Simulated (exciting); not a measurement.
**ZrS: equation of state with PBE**

ZrS:

```xyz
2
Lattice="0.0000 2.6250 2.6250 2.6250 0.0000 2.6250 2.6250 2.6250 0.0000" Properties=species:S:1:pos:R:3 pbc="T T T"
Zr    0.0000    0.0000    0.0000
S     2.6250    2.6250    2.6250
```

```json
{"Program": "exciting sodium", "Task": "equation of state", "Functional": "PBE", "Potentials or basis": "all-electron LAPW+lo, shipped species files, valence relativity iora*", "rgkmax": "7", "k mesh": "9 × 9 × 9", "Occupations": "fermi-dirac, width 0.05 eV", "Spin": "no spin polarisation", "gmaxvr (cutoff of density and potential)": "14 1/bohr", "lmaxapw (and lmaxmat)": "10", "lmaxvr": "8", "nempty": "14", "Valence relativity": "iora*", "Muffin-tin radii": "Zr 2.29, S 1.9 bohr"}
```

```yaml
Equilibrium_volume: 17.86 Å³/atom
Bulk_modulus: 134 GPa
Pressure_derivative_of_the_bulk_modulus: 4.6
```

Energy against volume, from the lowest point:
```csv
volume (Å³/atom),energy (meV/atom)
17.003,18.49
17.364,5.52
17.726,0.00
18.088,0.63
18.450,6.96
18.811,18.62
19.173,34.61
```
